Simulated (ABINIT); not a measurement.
Runs of ABINIT 10.8.3 (patched build) on HgS. Symmetry: F-43m, No. 216, cubic system. The conventional cell has a = 5.852 Å, b = 5.852 Å, c = 5.852 Å, α = 90.00°, β = 90.00°, γ = 90.00°. Around Hg (site symmetry -43m) lie 4 S at 2.53 Å. S (site symmetry -43m) is surrounded by 4 Hg at 2.53 Å. Measurements of this composition are mostly on another form, of space group No. 152.

| task | level | potentials or basis | cell | k mesh | cutoff (eV) | fine-grid cutoff | cell freedom (optcell) | optimiser (ionmov) | cutoff smearing ecutsm (Ha) | force stop (Ha/bohr) | gap on the mesh (eV) | pressure (GPa) |
| --- | --- | --- | --- | --- | --- | --- | --- | --- | --- | --- | --- | --- |
| single point | PBEsol | JTH PAW PBE v2.0 | as given | 6 × 6 × 6 | 435 | 870.764 eV | - | - | - | - | none | 1.1 |
| single point | LDA | PseudoDojo NC SR LDA v0.4.1 standard | cell relaxed | 6 × 6 × 6 | 816 | - | - | - | - | - | none | (a) |
| relaxation of cell and atoms | PBEsol | PseudoDojo NC SR PBEsol v0.4.1 standard | relaxed | 6 × 6 × 6 | 898 | - | 2 | 2 | 0.5 | 2e-05 | none | 0.0 |
| single point | PBEsol | PseudoDojo NC SR PBEsol v0.4.1 standard | as given | 6 × 6 × 6 | 789 | - | - | - | - | - | none | 0.4 |
| phonons | LDA | PseudoDojo NC SR LDA v0.4.1 standard | cell relaxed at zero pressure by an earlier run | 4 × 4 × 4, with 4 shifts | 816 | - | - | - | 0.5 | - | - | 0.0 |
| single point | LDA | PseudoDojo NC SR LDA v0.4.1 standard | as given | 6 × 6 × 6 | 707 | - | - | - | - | - | none | - |
| phonons | PBEsol | PseudoDojo NC SR PBEsol v0.4.1 standard | cell relaxed at zero pressure by an earlier run | 4 × 4 × 4, with 4 shifts | 898 | - | - | - | 0.5 | - | - | 0.0 |

Alike in all rows: no spin polarisation; smearing fermi-dirac 0.05 eV.

**Question.** Estimate the missing entries.

**Answer.** (a) -0.1.

Caveats: the mesh is coarse for a metal's response (some runs); the PAW data sets were made with another functional, which shifts forces and pressure a little (some runs).

A k mesh can miss the band edges, and the runs leave out spin-orbit coupling on Hg.

A gap of «none» marks a metal or a gap under the smearing width.

The runs don't all hold the same shells in valence.

Runs at the PBE level aren't shown here.

Wall times: LDA single point (2 runs, 2 atoms), 5.3 to 19 s each on 1 to 4 threads or MPI ranks; PBEsol single point (2 runs, 2 atoms), 6.7 to 25 s each on 1 to 4 threads or MPI ranks; PBEsol cell relaxation (2 atoms), 2.5 min on one thread; LDA phonon run, 4.6 min on one thread; PBEsol phonon run, 7.5 min on one thread. They ran on Arm Neoverse V1 or Arm Neoverse V2. This isn't a like-for-like benchmark. The hosts were shared with other jobs, which can slow a run.
